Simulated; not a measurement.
# NiPt: properties at the relaxed cell

The task, for NiPt: compute bands, density of states and charges and compare with the cell as listed.

Computed with an electronic-structure code (DFT PBE, scalar-relativistic, plane waves, PAW, unless a step's input says otherwise).

1 further run of the same task is left out (set aside as unsound or not needed).

## 1. The starting structure

The structure is tetragonal, space group P4/mmm (No. 123). The conventional cell has a = 2.719 Å, b = 2.719 Å, c = 3.630 Å, α = 90.00°, β = 90.00°, γ = 90.00°. Ni (site symmetry 4/mmm) has 8 Pt at 2.64 Å and 4 Ni at 2.72 Å as nearest neighbours. Pt (site symmetry 4/mmm) is surrounded by 8 Ni at 2.64 Å and 4 Pt at 2.72 Å.

Coordinates:

```
Ni Pt
1.0
     2.71885    0.00000    0.00000
     0.00000    2.71885    0.00000
     0.00000    0.00000    3.62997
Ni Pt
1 1
Direct
  0.50000 0.50000 0.50000
  0.00000 0.00000 0.00000
```

It goes back to an entry of the Materials Project, which need not be the stable form.

It is the result of an earlier relaxation at this level (volume 13.42 Å³/atom; gap on the mesh: none (metal), site moments up to 0.8 μB).

## 2. Electronic structure at the relaxed geometry

input.yaml

```yaml
crystal:
  lattice:
    - [2.718854007, 0.0, 0.0]
    - [0.0, 2.718854007, 0.0]
    - [0.0, 0.0, 3.6299715441]
  atoms:
    - { symbol: Ni, position: [0.5, 0.5, 0.5], spin: 0.84 }
    - { symbol: Pt, position: [0.0, 0.0, 0.0], spin: 0.39 }
basis:
  ecutwfc: 420
kpoints:
  mp_grid: { grid: [16, 16, 12] }
  band_path:
    path:
      - [[0.0, 0.0, 0.0], [0.0, 0.5, 0.0], [0.5, 0.5, 0.0], [0.0, 0.0, 0.0], [0.0, 0.0, 0.5], [0.0, 0.5, 0.5], [0.5, 0.5, 0.5], [0.0, 0.0, 0.5]]
      - [[0.0, 0.5, 0.0], [0.0, 0.5, 0.5]]
      - [[0.5, 0.5, 0.0], [0.5, 0.5, 0.5]]
    npoints: 14
hamiltonian:
  xc: pbe
scf:
  occupations: { method: gaussian, width: 0.1 }
  n_extra_bands: 6
output:
  forces: true
  stress: true
  eigenvalues: true
  populations: true
  dos: { projected: true, de: 0.02, nscf_kmesh: { grid: [24, 24, 18] } }
  bader: true
  write_density: true
  write_potential: true
  elf: true
  volumetric_format: npy
magnetization:
  spin_polarized: true
checkpoint:
  read: start.run
  write: ck
  compress: false
  write_wavefunctions: false
  write_every: 100000
```

Started as:

```
dft run input.yaml --threads 1 --pin off --max-ram 2560MiB --backend cpu --events-out ev --progress --plain --runs-dir out
```

What it wrote (excerpt; [...] marks lines left out):

```text
Warning: checkpoint.read: spin seed differs: saved 24699d57c8b2…, current 02a8b04dbac7…; the loaded state replaces the seed-built initial guess (but the starting_ns of a DFT+U solve that opens without the state's occupation matrices), so the run may converge into the producing seed's [...]
Warning: RAYON_NUM_THREADS=1 ignored (pool sized by the plan → 1); use --threads N
scf.n_extra_bands = 6 over 18 filled bands (N_el = 36.0): the run solves 24 bands
[...]
Pseudopotentials: kind: paw
Pseudopotential: Ni, paw, valence charge 18, recommended cutoff 420 eV (normal), Ni.paw
Pseudopotential: Pt, paw, valence charge 18, recommended cutoff 420 eV (normal), Pt.paw
Functional definition: PBE
[...]
Crystal: 2 atoms, lattice volume = 26.833 Å³
Basis set: ecut = 420 eV, 537 PW (Γ), exchange–correlation on 40×40×50 points (8 copies of the dense FFT grid, shifted against one another)
Bands: 24, of which v1, the nominal top of the filled ones, is band 18 counted from 1 (17 counted from 0)
Symmetry: 16 space group operations
Space group: P4/mmm (ITA 123), of the structure as read, at distance tolerance 3.0e-5 Å
Magnetic group: BNS 123.339 (UNI 999), of the structure as read, at distance tolerance 3.0e-5 Å
k-points: 315 of 3072
[...]
Stability of the state it starts from, as read at its close in the collinear treatment: not read negative (Ritz values of 1 − χ₀K, real part plus size of imaginary part, from 0.39 to 0.46, by its mixing steps under the symmetry group of the SCF that read it); its run was given moments
[...]
SCF iter   2: F=-18362.932242 eV  HF=-18362.932242 eV  |F-HF|=2.25e-8  |Δ(HF+E_count)|=   1.21e-9  Δρ=7.37e-6 (↑2.68e-6 ↓7.37e-6)  dr2=2.34e-8  dr2_m=1.45e-9  M=1.079 μB ∫|m|=1.177 μB  ethr=5.15e-12  ⟨swp⟩=8.7  Hψ=88794  notcnv=0
[...]
NSCF: frozen V_eff on 129 k-points
NSCF: frozen V_eff on 910 k-points
SCF converged after 2 iterations
Magnetization: 1.0785 μB (18.5393 up, 17.4607 down)
Absolute magnetization: 1.1771 μB (∫|ρ↑−ρ↓|, with the PAW one-centre terms)
Spin contamination: 0.0123 ħ² per cell (⟨S²⟩ above its minimum at these occupations)
Per-site moments (μB) at R_I (Å): [(0.7638212348616872, 1.090612626955927), (0.35481055352277957, 1.090612626955927)]
Free energy (F): -18362.932242 eV
[...]
E sigma→0 (E₀):  -18362.924914 eV
Entropy (-TS):   -0.014656 eV (-7.328 meV/atom)
Fermi energy:    20.328698 eV
[...]
--- Forces (eV/Å), atoms counted from 1 ---
  atom   1  Ni     0.00000000     0.00000000     0.00000000
  atom   2  Pt    -0.00000000     0.00000000     0.00000000
[...]
--- Stress (GPa, compression-positive) ---
       -0.012405       0.000000       0.000000
        0.000000      -0.012405       0.000000
        0.000000       0.000000      -0.011768
  P = ⅓ Tr σ = -0.0122 GPa (-0.122 kbar)
--- Band table (eV; the first three rows and the last of 630) ---
[... band rows left out ...]
[...]
--- Löwdin populations: 2 sites ---
  site symbol       q [e]    m [muB]
     0     Ni     17.6283     0.7368
     1     Pt     18.0091     0.3792
  spilling = 0.010072 (of n_electrons = 36.000000)
--- Bader charges: 2 sites ---
  site symbol  charge [e]  shift [e]    m [muB]
     0     Ni      0.3664     0.0047     0.7495
     1     Pt     -0.3664     0.0047     0.3290
  estimated error of the sums over rays = 3.6e-4 e
```

Wall time 2.1 min (1 thread of Arm Neoverse N1, shared host); peak memory 0.71 GiB.

start.run is the saved state of the run that this one goes on from.

Per atom:

| atom | moment in the atom's sphere (μB) | Löwdin electrons | Bader charge (e) | Bader volume (Å³) |
| --- | --- | --- | --- | --- |
| Ni1 | 0.76 | 17.63 | +0.37 | 10.3 |
| Pt2 | 0.35 | 18.01 | -0.37 | 16.6 |

The Löwdin counts miss 0.36 of the 36 electrons, which the atomic orbitals do not span, so they are no charges.

From bands.tsv, the levels nearest the Fermi level at the path's corners, in eV from the Fermi level:

```
point  band 16 dn  band 17 up  band 18 up  band 17 dn  band 19 up  band 18 dn  band 19 dn  band 20 up
    Γ       -0.65       -0.25       -0.16        0.25       -0.16        0.60        0.60        2.83
    X       -1.16       -1.69       -1.45       -1.02        0.28       -0.68        0.81        2.25
    M        0.65       -0.18        0.74        0.65        1.67        1.03        1.66        1.67
    Γ       -0.65       -0.25       -0.16        0.25       -0.16        0.60        0.60        2.83
    Z       -1.22       -1.84       -1.70       -0.85       -1.24       -0.85       -0.44       -0.68
    R       -0.28       -0.36       -0.27       -0.11       -0.18        0.29        0.38       -0.15
    A       -0.89       -0.71        0.75       -0.01        7.05        1.04        7.27        7.05
    Z       -1.22       -1.84       -1.70       -0.85       -1.24       -0.85       -0.44       -0.68
    X       -1.16       -1.69       -1.45       -1.02        0.28       -0.68        0.81        2.25
    R       -0.28       -0.36       -0.27       -0.11       -0.18        0.29        0.38       -0.15
    M        0.65       -0.18        0.74        0.65        1.67        1.03        1.66        1.67
    A       -0.89       -0.71        0.75       -0.01        7.05        1.04        7.27        7.05
```

States per cell in windows of 1 eV, from dos.tsv and pdos.tsv (zero at the Fermi level):

```
from  to  total  Ni 4s  Ni 3d  Pt 6s  Pt 5d
  -8  -7   0.29   0.08   0.00   0.17   0.03
  -7  -6   0.75   0.13   0.05   0.23   0.32
  -6  -5   2.08   0.25   0.24   0.15   1.42
  -5  -4   2.63   0.04   0.51   0.12   1.91
  -4  -3   2.52   0.05   0.68   0.10   1.63
  -3  -2   3.46   0.08   1.77   0.08   1.43
  -2  -1   4.04   0.07   2.81   0.04   1.01
  -1   0   4.06   0.05   2.73   0.04   1.20
   0   1   1.63   0.09   0.83   0.07   0.57
   1   2   0.47   0.08   0.12   0.07   0.09
   2   3   0.56   0.08   0.06   0.12   0.12
   3   4   0.50   0.08   0.04   0.09   0.07
   4   5   0.40   0.06   0.02   0.06   0.03
   5   6   0.43   0.07   0.02   0.10   0.03
```

A further 16 or so states lie below the table's range.

Density in a lattice plane of the grid's cell (edges 2.72 and 3.63 Å, at 0.000 of the third edge), which holds Pt.

Values in e/Å³, 12 rows by 8 columns:
```
10.00  7.49  2.90  0.68  0.38  0.68  2.90  7.49
 5.23  3.62  1.34  0.46  0.31  0.46  1.34  3.62
 1.41  1.03  0.53  0.31  0.25  0.31  0.53  1.03
 0.39  0.35  0.28  0.24  0.22  0.24  0.28  0.35
 0.19  0.19  0.20  0.21  0.23  0.21  0.20  0.19
 0.15  0.16  0.18  0.21  0.24  0.21  0.18  0.16
 0.19  0.19  0.20  0.21  0.23  0.21  0.20  0.19
 0.39  0.35  0.28  0.24  0.22  0.24  0.28  0.35
 1.41  1.03  0.53  0.31  0.25  0.31  0.53  1.03
 5.23  3.62  1.34  0.46  0.31  0.46  1.34  3.62
10.00  7.49  2.90  0.68  0.38  0.68  2.90  7.49
11.98  9.41  3.86  0.82  0.42  0.82  3.86  9.41
```
Columns run along the first of these edges and rows up along the second, over one cell in 8 and 12 even steps from the bottom left corner. Atoms in the plane (fractional): Pt at (0.00, 0.00).

ELF in the same plane.

Values, 12 rows by 8 columns:
```
0.68 0.65 0.48 0.28 0.31 0.28 0.48 0.65
0.62 0.55 0.37 0.27 0.30 0.27 0.37 0.55
0.42 0.37 0.29 0.28 0.29 0.28 0.29 0.37
0.27 0.27 0.27 0.27 0.26 0.27 0.27 0.27
0.21 0.21 0.23 0.23 0.23 0.23 0.23 0.21
0.18 0.19 0.21 0.21 0.21 0.21 0.21 0.19
0.21 0.21 0.23 0.23 0.23 0.23 0.23 0.21
0.27 0.27 0.27 0.27 0.26 0.27 0.27 0.27
0.42 0.37 0.29 0.28 0.29 0.28 0.29 0.37
0.62 0.55 0.37 0.27 0.30 0.27 0.37 0.55
0.68 0.65 0.48 0.28 0.31 0.28 0.48 0.65
0.67 0.68 0.53 0.30 0.31 0.30 0.53 0.68
```
Columns run along the first of these edges and rows up along the second, over one cell in 8 and 12 even steps from the bottom left corner. Atoms in the plane (fractional): Pt at (0.00, 0.00).

Both are smooth fields of the valence electrons: close to the nuclei they are not physical.

Spin density (up less down) in a lattice plane of the grid's cell (edges 2.72 and 3.63 Å, at 0.000 of the third edge), which holds Pt.

Ten even steps from '0' (-0.01 e/Å³) to '9' (0.15 e/Å³):
```
999975210001257999
789974210001247998
677753100000135777
444431100000113444
222110000000001122
111000000000000011
000000000000000000
000000000000000000
000000000000000000
000000000000000000
000000000000000000
000000000000000000
000000000000000000
111000000000000011
222110000000001122
444431100000113444
677753100000135777
789974210001247998
999975210001257999
998775210001257789
```
Columns run along the first of these edges and rows up along the second, over one cell in 18 and 20 even steps from the bottom left corner. Atoms in the plane (fractional): Pt at (0.00, 0.00).

## 3. The cell as listed, for comparison

input.yaml

```yaml
crystal:
  lattice:
    - [2.7099397941, 0.0, 0.0]
    - [0.0, 2.7099397941, 0.0]
    - [0.0, 0.0, 3.57832]
  atoms:
    - { symbol: Ni, position: [0.5, 0.5, 0.5], spin: 0.84 }
    - { symbol: Pt, position: [0.0, 0.0, 0.0], spin: 0.39 }
basis:
  ecutwfc: 420
kpoints:
  mp_grid: { grid: [16, 16, 12] }
hamiltonian:
  xc: pbe
scf:
  occupations: { method: gaussian, width: 0.1 }
output:
  forces: true
  stress: true
  eigenvalues: true
  populations: true
magnetization:
  spin_polarized: true
```

Started as:

```
dft run input.yaml --threads 1 --pin off --max-ram 2560MiB --backend cpu --events-out ev --progress --plain --runs-dir out
```

What it wrote (excerpt; [...] marks lines left out):

```text
[...]
the search or the solves at the SCF's close seem to have found levels that the self-consistency loop had missed (the run counts 1). By its estimate they hold under 1e-12 electrons; where the run keeps them, the occupations were computed again with them
SCF converged after 15 iterations
Magnetization: 1.0559 μB (18.5279 up, 17.4721 down)
Absolute magnetization: 1.1492 μB (∫|ρ↑−ρ↓|, with the PAW one-centre terms)
Spin contamination: 0.0113 ħ² per cell (⟨S²⟩ above its minimum at these occupations)
Per-site moments (μB) at R_I (Å): [(0.7407152517954749, 1.081425245951643), (0.35259655808187484, 1.081425245951643)]
Free energy (F): -18362.923697 eV
[...]
E sigma→0 (E₀):  -18362.916620 eV
Entropy (-TS):   -0.014154 eV (-7.077 meV/atom)
Fermi energy:    20.877689 eV
[...]
--- Forces (eV/Å), atoms counted from 1 ---
  atom   1  Ni     0.00000000    -0.00000000     0.00000000
  atom   2  Pt     0.00000000     0.00000000     0.00000000
[...]
--- Stress (GPa, compression-positive) ---
        4.350051       0.000000       0.000000
        0.000000       4.350051       0.000000
        0.000000       0.000000       5.374448
  P = ⅓ Tr σ = 4.6915 GPa (46.915 kbar)
--- Band table (eV; the first three rows and the last of 630) ---
  k-point 0 ↑: bands = ["-82.6596", "-77.7065", "-43.1210", "-42.9930", "-42.9930", "-31.8983", "-31.8233", "-31.8233", "11.1669", "14.7656", "14.8202", "17.7463", "17.7463", "18.6700", "19.1817", "19.7758", "20.6435", "20.7530", "20.7530", "23.8852", "31.6901", "32.5592", "32.5592"]
[...]
--- Löwdin populations: 2 sites ---
  site symbol       q [e]    m [muB]
     0     Ni     17.6335     0.7141
     1     Pt     18.0019     0.3776
  spilling = 0.010128 (of n_electrons = 36.000000)
```

Wall time 67 s (1 thread of Arm Neoverse N1, shared host); peak memory 0.55 GiB.

By site:

| atom | moment in the atom's sphere (μB) | Löwdin electrons |
| --- | --- | --- |
| Ni1 | 0.74 | 17.63 |
| Pt2 | 0.35 | 18.00 |

The Löwdin counts miss 0.36 of the 36 electrons, which the atomic orbitals do not span, so they are no charges.

## 4. What came out

| quantity | value |
| --- | --- |
| gap | none (metal) |
| states at the Fermi level | 3.12 per eV per cell |
| Bader charges | Ni +0.37, Pt -0.37 e |
| listed cell | 4.1 meV/atom above the relaxed cell, 4.7 GPa, gap none (metal) |

In words: It comes out metallic. Of the projected weight within 0.25 eV of the Fermi level, the largest part is Ni 3d (63 %) and Pt 5d (32 %). Charge transfer between the atoms is small (Bader charges up to 0.4 e). Held at the listed cell, the crystal is under 4.7 GPa and lies 4.1 meV/atom higher. These runs have no spin-orbit coupling; with Pt it would split and shift bands.
